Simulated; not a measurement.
# P3N5: what each run costs

Cell: 16 atoms, space group Cc, a = 5.000 Å, b = 5.000 Å, c = 9.160 Å, α = 110.71°, β = 110.71°, γ = 71.39°.

All runs are DFT with the program on 1 thread of Intel Xeon Platinum 8375C CPU @ 2.90GHz (Ice Lake) (x86_64; 16 cores open to the job, memory cap 3.0 GiB, no GPU), a shared host.

**Question.** Rank the runs by wall time, shortest first.
A. single point at relaxed positions, r2SCAN, gradients read without the response of the cores, 500 eV, 6×6×4 k-points, smearing 0.02 eV
B. relaxation of the ions, PBE, gradients read without the response of the cores, 420 eV, 6×6×4 k-points, smearing 0.02 eV
C. single point, PBE, gradients read without the response of the cores, 420 eV, 6×6×4 k-points, smearing 0.02 eV

**Answer.** C (46 s, 0.68 GiB), A (85 s, 1.1 GiB), B (2.8 min, 0.78 GiB).
